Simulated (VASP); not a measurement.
Write the native input for VASP 6.6.1 that does the following.

```yaml
Task: relaxation of cell and atoms
Functional: LDA
Potentials_or_basis: VASP PAW LDA potentials, release 64 (Al, Cl, O)
Cutoff: 600 eV
k_mesh: 8 × 6 × 4
Occupations: gaussian, width 0.02 eV
Spin: no spin polarisation
Further_INCAR_settings: ALGO = Fast; EDIFF = 1e-07; IBRION = 2; EDIFFG = -0.005; NSW = 90; ISIF = 3
```

The structure of AlClO lies in POSCAR:

```
AlClO
1.0
    3.1414401500      0.0000000000      0.0000000000
    0.0000000000      3.6190233400      0.0000000000
    0.0000000000      0.0000000000      7.9259866000
Al Cl O
2 2 2
Direct
    0.5000000000      0.0000000000      0.8963734200
    0.0000000000      0.5000000000      0.1036265800
    0.0000000000      0.0000000000      0.6855508800
    0.5000000000      0.5000000000      0.3144491200
    0.5000000000      0.5000000000      0.9513887500
    0.0000000000      0.0000000000      0.0486112500
```

The cell comes from a database or a generator and needn't be the stable form of this composition.

The input as run:

INCAR

```
PREC     = Accurate       # precision mode
ENCUT    = 600            # plane-wave cutoff, eV
EDIFF    = 1E-7           # SCF threshold, eV
ISMEAR   = 0              # smearing method
SIGMA    = 0.02           # smearing width, eV
LREAL    = False          # projectors in reciprocal space
LASPH    = True           # aspherical terms in the spheres
NELM     = 80             # most SCF steps
ALGO     = Fast           # electronic algorithm
ISIF     = 3              # what is computed and relaxed
LWAVE    = False          # write WAVECAR
LCHARG   = False          # write CHGCAR
GGA      = CA             # functional
IBRION   = 2              # ionic algorithm
NSW      = 90             # ionic steps
EDIFFG   = -0.005         # ionic threshold
```

KPOINTS

```
regular mesh
0
Gamma
  8 6 4
```

Potentials or basis: VASP PAW LDA potentials, release 64 (Al, Cl, O).

Run with:

```sh
$ cat potpaw_LDA.64/Al/POTCAR potpaw_LDA.64/Cl/POTCAR potpaw_LDA.64/O/POTCAR > POTCAR
$ mpirun -np 1 vasp_std > vasp.out
```

Results of the run:

```yaml
Relaxed_volume: 14.22 Å³/atom
Relaxed_cell: a = 3.112 Å, b = 3.601 Å, c = 7.615 Å, α = 90.00°, β = 90.00°, γ = 90.00°
Space_group_after_relaxing_to_0.05_Å: Pmmn (No. 59)
Energy_gained_by_relaxing: 4.5 meV/atom
Ionic_steps: 22
Pressure_after_relaxing: 0.0 GPa
Largest_force_after_relaxing: 0.004 eV/Å
Band_gap_on_the_k_mesh: 5.81 eV, indirect (least direct gap 6.01 eV)
```

Wall time 12 min on 1 thread of Intel(R) Xeon(R) 6975P-C (Granite Rapids) (shared host), peak memory 0.28 GiB.
